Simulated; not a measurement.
**NaLaMgWO6 — ¹³⁹La NMR of the central transition**

Cell: a computed structure from the Materials Project (it need not be an observed phase).

Space group P4/nmm:1 (No. 129); a = 5.6035, c = 8.0198 Å.

```csv
site,Wyckoff,site symmetry,x,y,z
Na,2b,-4m2,0.0000,0.0000,0.5000
La,2a,-4m2,0.0000,0.0000,0.0000
Mg,2c,4mm,0.0000,0.5000,0.2552
W,2c,4mm,0.0000,0.5000,0.7431
O9,8j,..m,0.2435,0.2565,0.7704
O11,2c,4mm,0.0000,0.5000,0.9965
O13,2c,4mm,0.0000,0.5000,0.5099
```

One atom of each set is listed.

Level of theory: DFT, PBEsol, plane waves and PAW, scalar-relativistic, 420 eV cutoff, Γ-centred 4×4×3 k-points, Fermi–Dirac smearing 0.02 eV.

¹³⁹La has I = 7/2 and Q = 206.0 mb (Pyykkö 2018); at 35.2 T its Larmor frequency is ν₀ = 213.4 MHz (from the bare nuclear moment; shielding lowers the observed one by a per cent or two). Only the quadrupole interaction is simulated: positions count from each site's isotropic chemical shift, and J coupling is left out, as are shift anisotropy and dipolar coupling, which fast spinning averages.

Simulated pattern of one La site (fast magic-angle spinning, Gaussian broadening 0.01 kHz):

(offset (kHz), height): (-0.4837, 0), (-0.4724, 0), (-0.4610, 3), (-0.4496, 4), (-0.4383, 4), (-0.4269, 4), (-0.4156, 5), (-0.4042, 5), (-0.3928, 5), (-0.3815, 5), (-0.3701, 5), (-0.3587, 5), (-0.3474, 5), (-0.3360, 5), (-0.3247, 6), (-0.3133, 6), (-0.3019, 8), (-0.2906, 68), (-0.2792, 69), (-0.2678, 47), (-0.2565, 40), (-0.2451, 36), (-0.2338, 34), (-0.2224, 32), (-0.2110, 32), (-0.1997, 31), (-0.1883, 31), (-0.1770, 31), (-0.1656, 32), (-0.1542, 33), (-0.1429, 34), (-0.1315, 36), (-0.1201, 38), (-0.1088, 42), (-0.0974, 49), (-0.0861, 61), (-0.0747, 100), (-0.0633, 66), (-0.0520, 1), (-0.0406, 0)

Q: Which |C_Q| and η does the pattern imply?

A: The pattern spans 0.398 kHz before broadening and its centre of gravity is at -0.186 kHz, which fixes P_Q; the places of the horns and steps fix η. That gives P_Q = 3.94 MHz, |C_Q| = 3.94 MHz and η = 0.00. The sign of C_Q can't be read from the pattern.

An axis of threefold or higher order runs through La, so V_zz lies along it and η is zero.

At this cell the PBEsol pressure is -8 GPa, so with PBEsol the cell would shrink if it were relaxed. The largest force is 1.1 eV/Å, so the atoms aren't at the calculated equilibrium and relaxing them would move these values. Without spin–orbit coupling (the program notes it for La) the gradients can shift by some per cent, and by up to a factor of two, as the program warns.

The run behind this (20 atoms in its input) needed 32 s on one thread of Arm Neoverse V2. Command: `dft run input.yaml --threads 1 --pin off --max-ram 2560MiB --backend cpu --events-out ev --progress --plain --runs-dir out`. The host was shared, and the program was a development build.
